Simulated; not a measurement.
# TaS2 (P-3m1): relaxation of cell and atoms with PBEsol

Aim: the relaxation of cell and atoms of TaS2 with PBEsol.

All numbers are computed with an electronic-structure code; they aren't measurements. Logs are shortened: lines on timing, memory, paths and dates and some standing lists are left out, and cuts for length are marked.

### 1 The crystal as given

The structure is trigonal, space group P-3m1 (No. 164). The conventional cell has a = 3.350 Å, b = 3.350 Å, c = 5.860 Å, α = 90.00°, β = 90.00°, γ = 120.00°. Ta (site symmetry -3m) is surrounded by 6 S at 2.43 Å. Around S (site symmetry 3m) lie 3 Ta at 2.43 Å.

### 2 Relaxation of cell and atoms, PBEsol, target pressure 30 GPa, at which the enthalpy is minimised

Input file input.yaml:

```yaml
crystal:
  lattice:
    - [3.35, 0.0, 0.0]
    - [-1.675, 2.9011851027, 0.0]
    - [0.0, 0.0, 5.86]
  atoms:
    - { symbol: Ta, position: [0.0, 0.0, 0.0] }
    - { symbol: S, position: [0.6666666667, 0.3333333333, 0.75] }
    - { symbol: S, position: [0.3333333333, 0.6666666667, 0.25] }
kpoints:
  mp_grid: { grid: [9, 9, 5] }
scf:
  occupations: { method: fermi_dirac, width: 0.05 }
hamiltonian:
  xc: pbesol
  pseudopotentials: { kind: all_electron, lapw: { basis_error: 0.002 } }
output:
  forces: true
  stress: true
relax:
  f_tol: 0.01
  max_steps: 60
  cell: { p_target: 30 }
```

Potentials or basis: all-electron LAPW, scalar-relativistic.

Command:

```bash
> dft run input.yaml --threads 2 --pin off --max-ram 8192MiB --backend cpu --events-out ev --progress --plain --runs-dir out
```

Output:

```text
Warning: RAYON_NUM_THREADS=2 ignored (pool sized by the plan → 2); use --threads N
The last accepted step is kept in <dir> (removed where the run ends without a failure and the disk answers)
LAPW: plane waves up to 8.577 Å⁻¹, error target 2.0e-3 eV per atom; small_component_spin mean_spin; S in spheres of 1.001 Å, 14 of its electrons in bands, Dirac shells []; Ta in spheres of 1.352 Å, 43 of its electrons in bands, Dirac shells [] (how accurate: hamiltonian.pseudopotentials.lapw.basis_error, Limitations)
Engine: dft, aarch64-unknown-linux-gnu
Pseudopotentials: kind: all_electron
Pseudopotential: Ta, LAPW, valence charge 43, lapw/all_electron/scalar/gaussian/Ta, Koelling and Harmon's equation, gaussian nucleus
Pseudopotential: S, LAPW, valence charge 14, lapw/all_electron/scalar/gaussian/S, Koelling and Harmon's equation, gaussian nucleus
Functional definition: PBEsol
  exchange = pbesol_x
  correlation = pbesol_c
Crystal: 3 atoms, lattice volume = 56.953 Å³
Basis set: ecut = 280.3011245884153 eV, 597 PW (Γ), exchange–correlation at level 2
Bands: 43, of which v1, the nominal top of the filled ones, is band 36 counted from 1 (35 counted from 0)
Symmetry: 12 space group operations
Space group: P-3m1 (ITA 164), of the structure as read, at distance tolerance 3.8e-5 Å
k-points: 50 of 405
Non-local potential: Ta, projectors of the file, none
Non-local potential: S, projectors of the file, none
Initial density: superposition of atomic densities (chi_scale 0.1, normalization cell, long waves kept (reshape's long-wave potential 0.18 eV rms))
Initial wavefunctions: plane waves of lowest kinetic energy (no species holds an atomic orbital)
Functional: x = pbesol(κ = 0.804, μ = 0.12345679012345678), c = pbesol(β = 0.046)
iter 1 solved again at ethr=1.86e-3 eV; its pass at ethr=1.00e-1 eV (dr2=1.32e0 eV) is discarded
SCF iter   1: F=—  HF=-446138.179471 eV  |F-HF|=—  |Δ(HF+E_count)|=         —  Δρ=4.37e-2  dr2=1.32e0  ethr=1.86e-3  ⟨swp⟩=2.0  Hψ=14001  notcnv=0
preconditioner: auto → LDOS  [metal: Δε(μ)=0.048 eV  Ē_g=16.913 eV  σ=0.050 eV  W_gap=0.23  n_scr=22 (ndim 8)  ℏωp=27.4 eV  f_vac=0.130  D(μ)=1.33/eV (n_scr^D=2)  β→1.0]
SCF iter   2: F=—  HF=-446137.855743 eV  |F-HF|=—  |Δ(HF+E_count)|=   3.24e-1  Δρ=2.36e-2  dr2=3.64e-1  ethr=1.86e-3  ⟨swp⟩=3.0  Hψ=7070  notcnv=0
iter 3 solved again at ethr=4.19e-5 eV; its pass at ethr=5.12e-4 eV (dr2=2.97e-2 eV) is discarded
SCF iter   3: F=—  HF=-446137.679229 eV  |F-HF|=—  |Δ(HF+E_count)|=   1.77e-1  Δρ=6.27e-3  dr2=2.97e-2  ethr=4.19e-5  ⟨swp⟩=2.0  Hψ=11459  notcnv=0
SCF iter   4: F=—  HF=-446137.637399 eV  |F-HF|=—  |Δ(HF+E_count)|=         —  Δρ=3.11e-3  dr2=6.28e-3  ethr=4.19e-5  ⟨swp⟩=2.0  Hψ=6118  notcnv=0
the basis was enlarged: its passes take 33.5 KiB over the memory plan, 2 of 2 planned eigensolver slots
SCF iter   5: F=—  HF=-446137.632470 eV  |F-HF|=—  |Δ(HF+E_count)|=   4.93e-3  Δρ=8.07e-4  dr2=3.71e-4  ethr=8.85e-6  ⟨swp⟩=2.1  Hψ=6100  notcnv=0
SCF iter   6: F=—  HF=-446137.632420 eV  |F-HF|=—  |Δ(HF+E_count)|=   4.92e-5  Δρ=1.76e-4  dr2=1.63e-5  ethr=5.23e-7  ⟨swp⟩=2.0  Hψ=6094  notcnv=0
SCF iter   7: F=—  HF=-446137.632420 eV  |F-HF|=—  |Δ(HF+E_count)|=   6.01e-8  Δρ=2.22e-5  dr2=2.22e-7  ethr=2.30e-8  ⟨swp⟩=2.0  Hψ=6094  notcnv=0
SCF iter   8: F=-446137.632421 eV  HF=-446137.632421 eV  |F-HF|=3.09e-9  |Δ(HF+E_count)|=   1.17e-8  Δρ=2.90e-6  dr2=2.58e-9  ethr=3.12e-10  ⟨swp⟩=3.0  Hψ=6223  notcnv=0
SCF 1 converged in 8 iterations: F = -446137.632421 eV  dr2 = 2.58e-9
relax step   1: F+E_penalty+E_count = -446137.63242051 eV  Δ(F+E_penalty+E_count) = +0.000e0 eV  max|allowed force component| = 9.879e-1 eV/Å  Δτ_max = 0.0000 Å  P = +4.408 GPa  Ω = 56.953 Å³  (8 SCF iters, accepted)
Crystal: 3 atoms, lattice volume = 49.401 Å³
Basis set: ecut = 308.1874173694184 eV, 597 PW (Γ), exchange–correlation at level 2
Initial density: handed on by an earlier stage of this run
Initial wavefunctions: those handed on with the density
iter 1 solved again at ethr=1.07e-4 eV; its pass at ethr=1.00e-1 eV (dr2=7.59e-2 eV) is discarded
SCF iter   1: F=—  HF=-446137.470190 eV  |F-HF|=—  |Δ(HF+E_count)|=         —  Δρ=9.64e-3  dr2=7.62e-2  ethr=1.07e-4  ⟨swp⟩=4.0  Hψ=11879  notcnv=0
preconditioner: auto → LDOS  [metal: Δε(μ)=0.094 eV  Ē_g=17.628 eV  σ=0.050 eV  W_gap=0.41  n_scr=22 (ndim 8)  ℏωp=29.4 eV  f_vac=0.065  D(μ)=0.95/eV (n_scr^D=2)  β→1.0]
SCF iter   2: F=—  HF=-446137.455294 eV  |F-HF|=—  |Δ(HF+E_count)|=   1.49e-2  Δρ=3.76e-3  dr2=1.25e-2  ethr=1.07e-4  ⟨swp⟩=2.1  Hψ=6356  notcnv=0
iter 3 solved again at ethr=4.06e-7 eV; its pass at ethr=1.76e-5 eV (dr2=2.88e-4 eV) is discarded
SCF iter   3: F=—  HF=-446137.451615 eV  |F-HF|=—  |Δ(HF+E_count)|=   3.68e-3  Δρ=6.60e-4  dr2=2.90e-4  ethr=4.06e-7  ⟨swp⟩=2.0  Hψ=10489  notcnv=0
SCF iter   4: F=—  HF=-446137.450880 eV  |F-HF|=—  |Δ(HF+E_count)|=   7.35e-4  Δρ=2.34e-4  dr2=2.22e-5  ethr=4.06e-7  ⟨swp⟩=2.0  Hψ=5996  notcnv=0
[... 30 lines left out ...]
SCF iter   7: F=-446136.645918 eV  HF=-446136.645918 eV  |F-HF|=5.52e-8  |Δ(HF+E_count)|=   9.37e-8  Δρ=1.37e-5  dr2=8.47e-8  ethr=1.97e-9  ⟨swp⟩=2.0  Hψ=5992  notcnv=0
SCF 4 converged in 7 iterations: F = -446136.645918 eV  dr2 = 8.47e-8
relax step   4: F+E_penalty+E_count = -446136.64591750 eV  Δ(F+E_penalty+E_count) = +4.004e-1 eV  max|allowed force component| = 1.063e-2 eV/Å  Δτ_max = 0.1030 Å  P = +33.161 GPa  Ω = 41.789 Å³  (7 SCF iters, accepted)
Crystal: 3 atoms, lattice volume = 42.578 Å³
Basis set: ecut = 340.2873031261856 eV, 597 PW (Γ), exchange–correlation at level 2
iter 1 solved again at ethr=2.70e-6 eV; its pass at ethr=1.00e-1 eV (dr2=1.92e-3 eV) is discarded
SCF iter   1: F=—  HF=-446136.804957 eV  |F-HF|=—  |Δ(HF+E_count)|=         —  Δρ=1.64e-3  dr2=1.98e-3  ethr=2.70e-6  ⟨swp⟩=4.1  Hψ=12403  notcnv=0
preconditioner: auto → LDOS  [metal: Δε(μ)=0.009 eV  Ē_g=17.803 eV  σ=0.050 eV  W_gap=0.04  n_scr=22 (ndim 8)  ℏωp=31.7 eV  f_vac=0.013  D(μ)=1.70/eV (n_scr^D=22)  β→1.0]
iter 2 solved again at ethr=7.47e-8 eV; its pass at ethr=2.70e-6 eV (dr2=5.31e-5 eV) is discarded
SCF iter   2: F=—  HF=-446136.804507 eV  |F-HF|=—  |Δ(HF+E_count)|=   4.50e-4  Δρ=3.98e-4  dr2=5.32e-5  ethr=7.47e-8  ⟨swp⟩=2.0  Hψ=10386  notcnv=0
SCF iter   3: F=—  HF=-446136.804551 eV  |F-HF|=—  |Δ(HF+E_count)|=   4.42e-5  Δρ=1.59e-4  dr2=1.11e-5  ethr=7.47e-8  ⟨swp⟩=3.0  Hψ=6300  notcnv=0
[... 4 lines left out ...]
relax step   5: F+E_penalty+E_count = -446136.80449108 eV  Δ(F+E_penalty+E_count) = -1.586e-1 eV  max|allowed force component| = 4.581e-2 eV/Å  Δτ_max = 0.0217 Å  P = +29.653 GPa  Ω = 42.578 Å³  (6 SCF iters, accepted)
Crystal: 3 atoms, lattice volume = 42.457 Å³
Basis set: ecut = 340.93227383995406 eV, 597 PW (Γ), exchange–correlation at level 2
iter 1 solved again at ethr=8.26e-8 eV; its pass at ethr=1.00e-1 eV (dr2=5.86e-5 eV) is discarded
SCF iter   1: F=—  HF=-446136.782417 eV  |F-HF|=—  |Δ(HF+E_count)|=         —  Δρ=2.94e-4  dr2=3.71e-5  ethr=8.26e-8  ⟨swp⟩=4.4  Hψ=12172  notcnv=0
preconditioner: auto → LDOS  [metal: Δε(μ)=0.022 eV  Ē_g=17.825 eV  σ=0.050 eV  W_gap=0.11  n_scr=22 (ndim 8)  ℏωp=31.7 eV  f_vac=0.011  D(μ)=1.70/eV (n_scr^D=22)  β→1.0]
iter 2 solved again at ethr=4.70e-9 eV; its pass at ethr=5.23e-8 eV (dr2=3.34e-6 eV) is discarded
SCF iter   2: F=—  HF=-446136.782407 eV  |F-HF|=—  |Δ(HF+E_count)|=   9.45e-6  Δρ=9.59e-5  dr2=3.34e-6  ethr=4.70e-9  ⟨swp⟩=2.0  Hψ=10701  notcnv=0
SCF iter   3: F=—  HF=-446136.782407 eV  |F-HF|=—  |Δ(HF+E_count)|=   1.78e-7  Δρ=3.12e-5  dr2=4.53e-7  ethr=4.70e-9  ⟨swp⟩=3.0  Hψ=6402  notcnv=0
SCF iter   4: F=—  HF=-446136.782406 eV  |F-HF|=—  |Δ(HF+E_count)|=   1.52e-6  Δρ=1.87e-5  dr2=1.42e-7  ethr=6.37e-10  ⟨swp⟩=2.0  Hψ=5992  notcnv=0
SCF iter   5: F=-446136.782406 eV  HF=-446136.782406 eV  |F-HF|=1.08e-8  |Δ(HF+E_count)|=   7.90e-8  Δρ=5.18e-6  dr2=1.03e-8  ethr=2.00e-10  ⟨swp⟩=2.9  Hψ=6074  notcnv=0
SCF 6 converged in 5 iterations: F = -446136.782406 eV  dr2 = 1.03e-8
relax step   6: F+E_penalty+E_count = -446136.78240574 eV  Δ(F+E_penalty+E_count) = +2.209e-2 eV  max|allowed force component| = 7.946e-3 eV/Å  Δτ_max = 0.0049 Å  P = +30.001 GPa  Ω = 42.457 Å³  (5 SCF iters, accepted)
Basis set: ecut = 340.93227383995406 eV, 591 PW (Γ), exchange–correlation at level 2
iter 1 solved again at ethr=2.10e-11 eV; its pass at ethr=1.00e-1 eV (dr2=1.49e-8 eV) is discarded
SCF iter   1: F=—  HF=-446136.782591 eV  |F-HF|=—  |Δ(HF+E_count)|=         —  Δρ=1.75e-5  dr2=1.72e-8  ethr=2.10e-11  ⟨swp⟩=6.8  Hψ=18806  notcnv=0  reapply=48
preconditioner: auto → LDOS  [metal: Δε(μ)=0.021 eV  Ē_g=17.823 eV  σ=0.050 eV  W_gap=0.10  n_scr=22 (ndim 8)  ℏωp=31.7 eV  f_vac=0.011  D(μ)=1.70/eV (n_scr^D=22)  β→1.0]
SCF iter   2: F=-446136.782591 eV  HF=-446136.782591 eV  |F-HF|=1.59e-8  |Δ(HF+E_count)|=   1.98e-7  Δρ=2.59e-6  dr2=2.93e-9  ethr=2.10e-11  ⟨swp⟩=3.0  Hψ=6434  notcnv=0
SCF 7 converged in 2 iterations: F = -446136.782591 eV  dr2 = 2.93e-9
relax step   7: F+E_penalty+E_count = -446136.78259138 eV  Δ(F+E_penalty+E_count) = -1.856e-4 eV  max|allowed force component| = 7.936e-3 eV/Å  Δτ_max = 0.0000 Å  P = +29.999 GPa  Ω = 42.457 Å³  stress off target by 3.98e-2 GPa  SCF on the basis re-selected at this cell (its energy is not comparable with the rows above)  (2 SCF iters)
basis re-selected at this cell: Δ(F+E_penalty+E_count) = -1.856e-4 eV, ΔP = -0.002 GPa vs the last step (what re-selecting the basis moved, after the strain that the cell walked since its last selection, with what the two solves' SCF thresholds leave and, on support functions, any second-order correction that the steps lacked; it is no measure of the basis error at this ecutwfc). This SCF's stress stands 3.98e-2 GPa from its target on what of the cell is left free (relax.cell.stress_tol is 5.00e-2 GPa) and its largest allowed force component is 7.94e-3 eV/Å (relax.f_tol is 1.00e-2 eV/Å): within both
SCF converged after 2 iterations
Free energy (F): -446136.782591 eV
Harris-Foulkes:  -446136.782591 eV  (|F-HF|=1.59e-8)
Internal energy: -446136.769445 eV  (E = F + TS)
E sigma→0 (E₀):  -446136.776018 eV
Entropy (-TS):   -0.013146 eV (-4.382 meV/atom)
Fermi energy:    19.242577 eV
--- Per-component energies (eV) ---
  E_band       = -6536.607525
  E_kinetic    = 495559.555065
  E_xc         = -9864.425875
  E_electrostatic = -931831.898635  (all electrons and nuclei)
  E_smearing   = -0.013146  (= −TS)
  E_closure    = 0.000000  (closes the sum)
  E_atoms      = -446115.236460  (free atoms, spherical and without spin; not in F)
  Σ components = -446136.782591   (vs F -446136.782591, Δ=0.00e0)
  Basis errors (estimates in eV, not in F): energy 1.6e-3 per atom: plane waves 1.5e-3 (8.8e-4 summed), levels above the bands 3.4e-73, relativity 6.2e-8, radial functions 2.9e-5, core shells 1.5e-6; eigenvalues (radial functions only) 3.5e-7; not estimated: angular momenta, meshes, grids; target (lapw.basis_error) 2.0e-3; muffin-tin radii S 0.908 Å, Ta 1.226 Å
--- Forces (eV/Å), atoms counted from 1 ---
  atom   1  Ta    -0.00000000    -0.00000000     0.00000000
  atom   2  S     -0.00000000     0.00000000    -0.00793647
  atom   3  S      0.00000000    -0.00000000     0.00793647
  max |Σ_I F_I| component: 1.16e-18 eV/Å
--- Stress (GPa, compression-positive) ---
       30.017989       0.000000       0.000000
        0.000000      30.017989      -0.000000
        0.000000      -0.000000      29.960199
  P = ⅓ Tr σ = 29.9987 GPa (299.987 kbar)
--- Relaxed structure (6 steps of the walk, 6 accepted, 1 SCFs on fresh bases) ---
  F+E_penalty+E_count = -446136.78259138 eV   max|allowed force component| = 7.936e-3 eV/Å   (the final SCF, on the basis selected at the relaxed cell)
  cell:  # Å, volume = 42.4574 Å³
    - [3.093114106719219, 2.459484522199863e-33, -7.521683132438549e-17]
    - [-1.5465570533596096, 2.678715393222855, 3.760841566219275e-17]
    - [-1.3157332285349787e-16, 2.1511312388113774e-32, 5.1242514718216725]
  atoms:
    - { symbol: Ta, position: [-1.0704813203435816e-34, -9.911537186693181e-35, 1.4836824602749686e-67] }
    - { symbol: S, position: [0.6666666666666666, 0.3333333333333333, 0.6919751543711798] }
    - { symbol: S, position: [0.3333333333333333, 0.6666666666666666, 0.3080248456288201] }
```

It took 81 s on 2 threads of Arm Neoverse V1, shared host; peak memory 0.46 GiB.

Results:

| Item | Value |
| --- | --- |
| Free energy | -446136.7826 eV |
| Relaxed volume | 14.15 Å³/atom |
| Relaxed cell | a = 3.093 Å, b = 3.093 Å, c = 5.124 Å, α = 90.00°, β = 90.00°, γ = 120.00° |
| Space group after relaxing (to 0.05 Å) | P-3m1 (No. 164) |
| Energy change on relaxing (the enthalpy is what falls) | +283.3 meV/atom |
| Ionic steps | 7 |
| Pressure after relaxing | 30.0 GPa |
| Largest force after relaxing | 0.008 eV/Å |

Forces on the atoms (eV/Å):
```
Ta   0.000  0.000  0.000
S    0.000  0.000 -0.008
S    0.000  0.000  0.008
```

The path:
| step | energy change (eV) | largest force (eV/Å) | volume (Å³) |
| --- | --- | --- | --- |
| 1 | 0.0000 | 0.9879 | 56.95 |
| 2 | 0.1816 | 1.1698 | 49.40 |
| 3 | 0.5861 | 0.7625 | 44.41 |
| 4 | 0.9865 | 0.0106 | 41.79 |
| 5 | 0.8279 | 0.0458 | 42.58 |
| 6 | 0.8500 | 0.0079 | 42.46 |
| 7 | 0.8498 | 0.0079 | 42.46 |

Final structure:
```
Ta S
1.0
     3.09311    0.00000    0.00000
    -1.54656    2.67872    0.00000
     0.00000    0.00000    5.12425
Ta S
1 2
Direct
  0.00000 0.00000 0.00000
  0.66667 0.33333 0.69198
  0.33333 0.66667 0.30802
```

Caveat: the volume moved by over 15 %; this functional lacks dispersion, which binds the layers, so the pressure and a relaxed spacing across them are unreliable.
